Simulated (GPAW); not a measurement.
Crystal: InCo3N.

```
In Co N
1.0
     3.82710    0.00000    0.00000
     0.00000    3.82710    0.00000
     0.00000    0.00000    3.82710
In Co N
1 3 1
Direct
  0.00000 0.00000 0.00000
  0.00000 0.50000 0.50000
  0.50000 0.00000 0.50000
  0.50000 0.50000 0.00000
  0.50000 0.50000 0.50000
```

The cell comes from a database or a generator and needn't be the stable form of this composition.

Base run:

```yaml
Program: GPAW 26.7.0
Functional: r2SCAN
Potentials_or_basis: GPAW PAW data sets (gpaw-data 1.2.1)
Cutoff: 800 eV
Basis: pw
k_mesh: 5 × 5 × 5
Occupations: fermi-dirac, width 0.05 eV
Spin: collinear spin, ferromagnetic start
Starting_moments: "[0.0, 2.0, 2.0, 2.0, 0.0] μB"
```

Its results: pressure 0.2 GPa; net moment 3.34 μB per cell; site moments In -0.04; Co +1.15; N +0.08 μB.

After a change of settings the same cell gave: pressure 4.0 GPa; net moment 2.78 μB per cell; site moments In -0.03; Co +0.93; N +0.06 μB. Which change was it?
A. functional from r2SCAN to BLYP; potentials or basis from GPAW PAW data sets (gpaw-data 1.2.1) to PAW data sets generated in the run's folder for this functional
B. functional from r2SCAN to revPBE; potentials or basis from GPAW PAW data sets (gpaw-data 1.2.1) to the program's PAW data sets (release 1.2.1) made for this functional
C. functional from r2SCAN to PBEsol; potentials or basis from GPAW PAW data sets (gpaw-data 1.2.1) to PAW data sets generated in the run's folder for this functional
D. functional from r2SCAN to PBE

D.

Caveats: the PAW data sets were made with another functional, which shifts forces and pressure a little (some runs).

Run times: 7 timed runs behind this (inputs of 5 atoms) took 47 s to 8.6 min of wall time each (median 3.7 min), on one thread of Arm Neoverse V2. For example: PBEsol single point, 47 s; PBE band structure, 3.6 min; revPBE band structure, 3.7 min; BLYP band structure, 4.4 min; r2SCAN band structure, 8.6 min. Each time covers all that its run computed. The hosts were shared with other jobs.
